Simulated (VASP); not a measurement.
# SiO2 (Quartz) (P3_121) in VASP: a series of runs

The runs below take SiO2 (Quartz) through relaxation of cell and atoms, relaxation of shape and atoms at fixed volume, with LDA.

All numbers are computed with VASP 6.6.1; they aren't measurements. Logs are shortened: lines on timing, memory, paths and dates and some standing lists are left out, and cuts for length are marked.

## 1. The crystal as given

The structure is trigonal, space group P3_121 (No. 152). The conventional cell has a = 4.862 Å, b = 4.862 Å, c = 5.365 Å, α = 90.00°, β = 90.00°, γ = 120.00°. Si (site symmetry 2) has 4 O at 1.61 Å as nearest neighbours. O (site symmetry 1) is surrounded by 2 Si at 1.61 Å.

## 2. Relaxation of cell and atoms, LDA

The input, INCAR:

```
SYSTEM = SiO2
ALGO = Normal ; EDIFF = 1E-7
EDIFFG = -0.005 ; ENCUT = 600
GGA = CA ; IBRION = 2
ISIF = 3 ; ISMEAR = 0
KPAR = 4 ; LASPH = .TRUE.
LCHARG = .FALSE. ; LREAL = .FALSE.
LWAVE = .FALSE. ; NELM = 80
NSW = 90 ; PREC = Accurate
SIGMA = 0.03
```

The input, KPOINTS:

```
k-points
0
G
  6 6 5
  0 0 0
```

The input, POSCAR:

```
SiO2                                    
1.0
    4.8622748874     -0.0000000000     -0.0000000000
   -2.4311374437      4.2108535727     -0.0000000000
   -0.0000000000      0.0000000000      5.3648752420
  Si              O             
     3     6
Direct
     0.5360576884085109    0.0000000000000000    0.3333333332999970
     0.0000000000000000    0.5360576884085106    0.6666666667000030
     0.4639423115914892    0.4639423115914893    1.0000000000000000
     0.1337514014749378    0.4110359978611910    0.8885876856170879
     0.5889640021388095    0.7227154036137472    0.2219210189170846
     0.2772845963862528    0.8662485985250619    0.5552543523170909
     0.4110359978611911    0.1337514014749382    0.1114123143829123
     0.7227154036137469    0.5889640021388091    0.7780789810829151
     0.8662485985250623    0.2772845963862526    0.4447456476829094
```

Potentials or basis: VASP PAW LDA potentials, release 64 (Si, O).

Command:

```sh
cat potpaw_LDA.64/Si/POTCAR potpaw_LDA.64/O/POTCAR > POTCAR
mpirun -np 4 vasp_std > vasp.out
```

OUTCAR:

```text
SYSTEM = SiO2
   EDIFF = 1E-7
   EDIFFG = -0.005
   ENCUT = 600
   GGA = CA
   IBRION = 2
   ISIF = 3
   ISMEAR = 0
   LASPH = .TRUE.
   LREAL = .FALSE.
   NELM = 80
   NSW = 90
   PREC = Accurate

 ion  position               nearest neighbor table
   1  0.536  0.000  0.333-   5 1.61   9 1.61   7 1.61   6 1.61   3 3.03   3 3.03   2 3.03   2 3.03

   2  0.000  0.536  0.667-   8 1.61   6 1.61   4 1.61   9 1.61   3 3.03   3 3.03   1 3.03   1 3.03

   3  0.464  0.464  0.000-   4 1.61   7 1.61   8 1.61   5 1.61   2 3.03   2 3.03   1 3.03   1 3.03

   4  0.134  0.411  0.889-   3 1.61   2 1.61
   5  0.589  0.723  0.222-   1 1.61   3 1.61
   6  0.277  0.866  0.555-   2 1.61   1 1.61
   7  0.411  0.134  0.111-   3 1.61   1 1.61
   8  0.723  0.589  0.778-   2 1.61   3 1.61
   9  0.866  0.277  0.445-   1 1.61   2 1.61

  LATTYP: Found a hexagonal cell.
 ALAT       =     4.8622748874
 C/A-ratio  =     1.1033673262

  Lattice vectors:

 A1 = (   4.8622748874,   0.0000000000,   0.0000000000)
 A2 = (  -2.4311374437,   4.2108535727,   0.0000000000)
 A3 = (   0.0000000000,   0.0000000000,   5.3648752420)

Analysis of symmetry for initial positions (statically):
=====================================================================
 Subroutine PRICEL returns:
 Original cell was already a primitive cell.

 Routine SETGRP: Setting up the symmetry group for a
 hexagonal supercell.

 Subroutine GETGRP returns: Found  6 space group operations
 (whereof  2 operations were pure point group operations)
 out of a pool of 24 trial point group operations.

The static configuration has the point symmetry C_2 .
 The point group associated with its full space group is D_3 .

Analysis of symmetry for dynamics (positions and initial velocities):
=====================================================================
 Subroutine PRICEL returns:
 Original cell was already a primitive cell.

 Routine SETGRP: Setting up the symmetry group for a
 hexagonal supercell.

 Subroutine GETGRP returns: Found  6 space group operations
 (whereof  2 operations were pure point group operations)
 out of a pool of 24 trial point group operations.

The dynamic configuration has the point symmetry C_2 .
 The point group associated with its full space group is D_3 .

 Subroutine INISYM returns: Found  6 space group operations
 (whereof  2 operations are pure point group operations),
 and found     1 'primitive' translations

----------------------------------------------------------------------------------------

                                     Primitive cell

  volume of cell :     109.8422

  direct lattice vectors                    reciprocal lattice vectors
     4.862274887  0.000000000  0.000000000     0.205665048  0.118740771  0.000000000
    -2.431137444  4.210853573  0.000000000     0.000000000  0.237481542  0.000000000
     0.000000000  0.000000000  5.364875242     0.000000000  0.000000000  0.186397624

  length of vectors
     4.862274887  4.862274887  5.364875242     0.237481542  0.237481542  0.186397624

  position of ions in fractional coordinates (direct lattice)
     0.536057688  0.000000000  0.333333333
     0.000000000  0.536057688  0.666666667
     0.463942312  0.463942312  0.000000000
     0.133751401  0.411035998  0.888587686
     0.588964002  0.722715404  0.221921019
     0.277284596  0.866248599  0.555254352
     0.411035998  0.133751401  0.111412314
     0.722715404  0.588964002  0.778078981
     0.866248599  0.277284596  0.444745648

  ion indices of the primitive-cell ions
   primitive index   ion index
                 1           1
                 2           2
                 3           3
                 4           4
                 5           5
                 6           6
                 7           7
                 8           8
                 9           9

----------------------------------------------------------------------------------------

 KPOINTS: k-points

Automatic generation of k-mesh.
 Grid dimensions read from file:
 generate k-points for:    6    6    5

 Generating k-lattice:

  Cartesian coordinates                     Fractional coordinates (reciprocal lattice)
     0.034277508  0.019790129  0.000000000     0.166666667  0.000000000  0.000000000
     0.000000000  0.039580257  0.000000000     0.000000000  0.166666667  0.000000000
     0.000000000  0.000000000  0.037279525     0.000000000  0.000000000  0.200000000

  Length of vectors
     0.039580257  0.039580257  0.037279525

  Shift w.r.t. Gamma in fractional coordinates (k-lattice)
     0.000000000  0.000000000  0.000000000

 Subroutine IBZKPT returns following result:
 ===========================================

 Found     27 irreducible k-points:

 Following reciprocal coordinates:
            Coordinates               Weight
  0.000000  0.000000  0.000000      1.000000
  0.166667  0.000000  0.000000      6.000000
  0.333333  0.000000  0.000000      6.000000
  0.500000  0.000000  0.000000      3.000000
  0.166667  0.166667  0.000000      6.000000
  0.333333  0.166667  0.000000     12.000000
[... 16 lines left out ...]
  0.500000  0.000000  0.400000      6.000000
  0.166667  0.166667  0.400000     12.000000
 [... further k-points ...]
   k-points           NKPTS =     27   k-points in BZ     NKDIM =     27   number of bands    NBANDS=     29
   number of dos      NEDOS =    301   number of ions     NIONS =      9
   total plane-waves  NPLWV =  76800
   dimension x,y,z NGX =    40 NGY =   40 NGZ =   48
   dimension x,y,z NGXF=    80 NGYF=   80 NGZF=   96
   ions per type =               3   6
   NGX,Y,Z   is equivalent  to a cutoff of  13.68, 13.68, 14.87 a.u.
   NGXF,Y,Z  is equivalent  to a cutoff of  27.35, 27.35, 29.75 a.u.
 SYSTEM =  SiO2
   PREC   = accura    normal or accurate (medium, high low for compatibility)
   ISTART =      0    job   : 0-new  1-cont  2-samecut
   ICHARG =      2    charge: 1-file 2-atom 10-const
   ISPIN  =      1    spin polarized calculation?
   LNONCOLLINEAR =      F non collinear calculations
   LSORBIT =      F    spin-orbit coupling
   LASPH  =      T    aspherical Exc in radial PAW
   ENCUT  =  600.0 eV  44.10 Ry    6.64 a.u.   9.71  9.71 10.71*2*pi/ulx,y,z
   NELM   =     80;   NELMIN=  2; NELMDL= -5     # of ELM steps
   EDIFF  = 0.1E-06   stopping-criterion for ELM
   LREAL  =      F    real-space projection
   EDIFFG = -.5E-02   stopping-criterion for IOM
   NSW    =     90    number of steps for IOM
   IBRION =      2    ionic relax: 0-MD 1-quasi-New 2-CG
   NFREE  =      1    steps in history (QN), initial steepest desc. (CG)
   ISIF   =      3    stress and relaxation
   ISYM   =      2    0-nonsym 1-usesym 2-fastsym
   POTIM  = 0.5000    time-step for ionic-motion
   TEBEG  =    0.0;   TEEND  =   0.0 temperature during run
   PSTRESS=    0.0 pullay stress
   NELECT =      48.0000    total number of electrons
   NUPDOWN=      -1.0000    fix difference up-down
   EMIN   =  10.00;   EMAX   =-10.00  energy-range for DOS
   EFERMI =   0.00;   METHOD = LEGACY
   ISMEAR =     0;   SIGMA  =   0.03  broadening in eV -4-tet -1-fermi 0-gaus
   EFERMI_NEDOS =   21; number of points for ismear=-14 and -15
   IALGO  =     38    algorithm
   IMIX   =      4    mixing-type and parameters
     AMIX     =   0.40;   BMIX     =  1.00
     AMIX_MAG =   1.60;   BMIX_MAG =  1.00
  volume/ion in A,a.u.               =      12.20        82.36
  Fermi-wavevector in a.u.,A,eV,Ry     =   1.242316  2.347637 20.998546  1.543350
  Thomas-Fermi vector in A             =   2.376676
   LORBIT       =      0    0 simple, 1 ext, 2 COOP (PROOUT), +10 PAW based schemes
   GGA     = CA    functional components
   LHFCALC =     F    Hartree Fock is set to
   AEXX    =    0.0000 exact exchange contribution
   IVDW    =     0    specifies the selected vdW correction
   LEPSILON=     F    determine dielectric tensor
   LRPA    =     F    only Hartree local field effects (RPA)
 conjugate gradient relaxation of ions
 non-spin polarized calculation
 Gauss-broadening in eV      SIGMA  =   0.03
  energy-cutoff  :      600.00
  volume of cell :      109.84
 maximum number of plane-waves:      3684
 NGX is ok and might be reduce to    40
   NGX = 19   NGY = 19   NGZ = 21

--------------------------------------- Ionic step        1  -------------------------------------------

 number of electron      47.9999998 magnetization

 Free energy of the ion-electron system (eV)
  ---------------------------------------------------
  ext. energy  EPLUGINS =         0.00000000
  ---------------------------------------------------
  free energy    TOTEN  =       -77.93309411 eV

  energy without entropy =      -77.93309411  energy(sigma->0) =      -77.93309411

------------------------ aborting loop because EDIFF is reached ----------------------------------------

  FORCE on cell =-STRESS in cart. coord.  units (eV):
  Direction    XX          YY          ZZ          XY          YZ          ZX
  --------------------------------------------------------------------------------------
  -------------------------------------------------------------------------------------
  Total        0.0788588      0.0788588      0.0679348     -0.0000000      0.0000000      0.0000000
  in kB        1.1502478      1.1502478      0.9909091     -0.0000000      0.0000000      0.0000000
  external PRESSURE =       1.0971349 kB  Pullay stress =       0.0000000 kB
[... 243 lines left out ...]
  energy  without entropy=      -77.9331198708  energy(sigma->0) =      -77.93311987

--------------------------------------- Ionic step        7  -------------------------------------------

 number of electron      47.9999999 magnetization

 Free energy of the ion-electron system (eV)
  ---------------------------------------------------
  ext. energy  EPLUGINS =         0.00000000
  ---------------------------------------------------
  free energy    TOTEN  =       -77.93312149 eV

  energy without entropy =      -77.93312149  energy(sigma->0) =      -77.93312149

 E-fermi :   1.2682     XC(G=0):  -9.9749

 val. band max:        1.0855188029   @ k =   0.3333   0.3333   0.0000
 cond. band min:       6.9115792288   @ k =   0.0000   0.0000   0.0000
 fundamental gap:      5.8260604259
 Fermi energy:         1.2681918515

 k-point     1 :       0.0000    0.0000    0.0000
  band No.  band energies     occupation
      1     -18.1414      2.00000
      2     -16.5281      2.00000
      3     -16.5281      2.00000
      4     -15.8237      2.00000
      5     -15.8186      2.00000
      6     -15.8186      2.00000
[... 757 lines left out ...]
     28      10.6767      0.00000
     29      11.0260      0.00000

 [... further k-points ...]
[... 5 lines left out ...]
  --------------------------------------------------------------------------------------
  -------------------------------------------------------------------------------------
  Total       -0.0026624     -0.0026624     -0.0150067     -0.0000000      0.0000000      0.0000000
  in kB       -0.0388158     -0.0388158     -0.2187874     -0.0000000      0.0000000      0.0000000
  external PRESSURE =      -0.0988063 kB  Pullay stress =       0.0000000 kB
[... 24 lines left out ...]
  FREE ENERGIE OF THE ION-ELECTRON SYSTEM (eV)
  ---------------------------------------------------
  free  energy   TOTEN  =       -77.9331214948 eV

  energy  without entropy=      -77.9331214948  energy(sigma->0) =      -77.93312149

 reached required accuracy - stopping structural energy minimisation
```

Wall time 1.8 min (4 MPI ranks of AMD EPYC 7R13 (Zen 3), shared host); peak memory 0.23 GiB.

What came out:

```
Free energy                            : -77.9331 eV
Relaxed volume                         : 12.21 Å³/atom
Relaxed cell                           : a = 4.863 Å, b = 4.863 Å, c = 5.366 Å, α = 90.00°, β = 90.00°, γ = 120.00°
Space group after relaxing (to 0.05 Å) : P3_121 (No. 152)
Energy gained by relaxing              : 0.0 meV/atom
Ionic steps                            : 7
Pressure after relaxing                : 0.0 GPa
Largest force after relaxing           : 0.005 eV/Å
Band gap on the k mesh                 : 5.83 eV, indirect (least direct gap 6.12 eV)
```

Forces on the atoms (eV/Å):
```
Si  -0.002  0.000  0.000
Si   0.001 -0.001  0.000
Si   0.001  0.001  0.000
O   -0.004  0.001 -0.002
O    0.002 -0.004 -0.002
O    0.003  0.003 -0.002
O    0.003 -0.003  0.002
O   -0.004 -0.001  0.002
O    0.002  0.004  0.002
```

Final structure:
```
Si O
1.0
     4.86307    0.00000    0.00000
    -2.43154    4.21154    0.00000
     0.00000    0.00000    5.36563
Si O
3 6
Direct
  0.53614 0.00000 0.33333
  0.00000 0.53614 0.66667
  0.46386 0.46386 0.00000
  0.13369 0.41103 0.88860
  0.58897 0.72266 0.22193
  0.27734 0.86631 0.55527
  0.41103 0.13369 0.11140
  0.72266 0.58897 0.77807
  0.86631 0.27734 0.44473
```

Levels at points of the mesh, in eV from the valence-band top:
```tsv
k point	band 21	band 22	band 23	band 24	band 25	band 26	band 27	band 28
(0.00, 0.00, 0.00)	-1.05	-0.86	-0.29	-0.29	5.83	9.03	9.03	9.71
(0.50, 0.00, 0.00)	-1.02	-0.73	-0.28	-0.05	8.16	8.86	9.40	9.43
```

Caveat: an odd mesh through Γ misses points on the zone boundary, where band edges often lie.

## 3. Relaxation of shape and atoms at fixed volume, LDA (a relaxed cell with its volume scaled by 0.94)

The input, INCAR:

```
SYSTEM = SiO2
ALGO = Normal ; EDIFF = 1E-7
EDIFFG = -0.01 ; ENCUT = 600
GGA = CA ; IBRION = 2
ISIF = 4 ; ISMEAR = 0
KPAR = 4 ; LASPH = .TRUE.
LCHARG = .FALSE. ; LREAL = .FALSE.
LWAVE = .FALSE. ; NELM = 80
NSW = 40 ; PREC = Accurate
SIGMA = 0.03
```

KPOINTS is that of step 2.

The input, POSCAR:

```
SiO2                                    
1.0
    4.7637978813     -0.0000000000      0.0000000000
   -2.3818989406      4.1255699837      0.0000000000
    0.0000000000     -0.0000000000      5.2560995090
  Si              O             
     3     6
Direct
     0.5361353412048434    0.0000000000000000    0.3333333332999970
     1.0000000000000000    0.5361353412048434    0.6666666667000030
     0.4638646587951565    0.4638646587951565    0.0000000000000000
     0.1336898829254788    0.4110253287433281    0.8885982588750425
     0.5889746712566718    0.7226645541821508    0.2219315921750394
     0.2773354458178492    0.8663101170745212    0.5552649255750455
     0.4110253287433281    0.1336898829254788    0.1114017411249576
     0.7226645541821508    0.5889746712566718    0.7780684078249605
     0.8663101170745212    0.2773354458178492    0.4447350744249547
```

Potentials or basis: VASP PAW LDA potentials, release 64 (Si, O).

Command:

```sh
cat potpaw_LDA.64/Si/POTCAR potpaw_LDA.64/O/POTCAR > POTCAR
mpirun -np 4 vasp_std > vasp.out
```

Run time: 5.4 min. Hardware: 4 MPI ranks of AMD EPYC 7R13 (Zen 3), shared host; peak memory 0.22 GiB.

Results (log left out):

```yaml
Free_energy: -77.8650 eV
Energy_gained_by_relaxing: 25.5 meV/atom
Ionic_steps: 17
Pressure_after_relaxing: 2.6 GPa
Largest_force_after_relaxing: 0.005 eV/Å
Band_gap_on_the_k_mesh: 6.04 eV, indirect (least direct gap 6.25 eV)
```

Forces in eV/Å, atoms in the order of the input:
```
Si   0.005  0.000  0.000
Si  -0.003  0.005  0.000
Si  -0.003 -0.005  0.000
O   -0.005  0.002  0.001
O    0.001 -0.005  0.001
O    0.004  0.003  0.001
O    0.004 -0.003 -0.001
O   -0.005 -0.002 -0.001
O    0.001  0.005 -0.001
```

The path:
| step | energy change (eV) | largest force (eV/Å) | pressure (GPa) |
| --- | --- | --- | --- |
| 1 | 0.0000 | 0.8213 | 14.20 |
| 2 | -0.1422 | 0.3858 | 9.01 |
| 3 | -0.1770 | 0.2940 | 5.04 |
| 4 | -0.2003 | 0.3565 | 4.21 |
| 5 | -0.2064 | 0.5132 | 3.54 |
| 6 | -0.2136 | 0.4147 | 3.30 |
| 7 | -0.2264 | 0.1366 | 2.61 |
| 8 | -0.2277 | 0.0558 | 2.30 |
| 9 | -0.2279 | 0.0533 | 2.33 |
| 10 | -0.2284 | 0.0464 | 2.40 |
| 11 | -0.2289 | 0.0360 | 2.55 |
| 12 | -0.2290 | 0.0674 | 2.86 |
| 13 | -0.2291 | 0.0365 | 2.71 |
| 14 | -0.2292 | 0.0406 | 2.73 |
| 15 | -0.2292 | 0.0132 | 2.72 |
| 16 | -0.2293 | 0.0111 | 2.70 |
| 17 | -0.2294 | 0.0053 | 2.64 |

Final structure:
```yaml
crystal:
  lattice:
    - [4.74973, 0.00000, 0.00000]
    - [-2.37487, 4.11339, 0.00000]
    - [0.00000, 0.00000, 5.28727]
  atoms:
    - { symbol: Si, position: [0.54505, 0.00000, 0.33333] }
    - { symbol: Si, position: [0.00000, 0.54505, 0.66667] }
    - { symbol: Si, position: [0.45495, 0.45495, 0.00000] }
    - { symbol: O, position: [0.11403, 0.40522, 0.89907] }
    - { symbol: O, position: [0.59478, 0.70880, 0.23241] }
    - { symbol: O, position: [0.29120, 0.88597, 0.56574] }
    - { symbol: O, position: [0.40522, 0.11403, 0.10093] }
    - { symbol: O, position: [0.70880, 0.59478, 0.76759] }
    - { symbol: O, position: [0.88597, 0.29120, 0.43426] }
```

Levels at points of the mesh, in eV from the valence-band top:
```csv
k point,band 22,band 23,band 24,band 25,band 26,band 27
"(0.00, 0.00, 0.00)",-1.08,-0.21,-0.21,6.04,9.10,9.10
"(0.50, 0.00, 0.00)",-0.61,-0.31,-0.04,8.48,9.15,9.46
```

Caveat: an odd mesh through Γ misses points on the zone boundary, where band edges often lie.

(Part 1 of 2 ends here.)
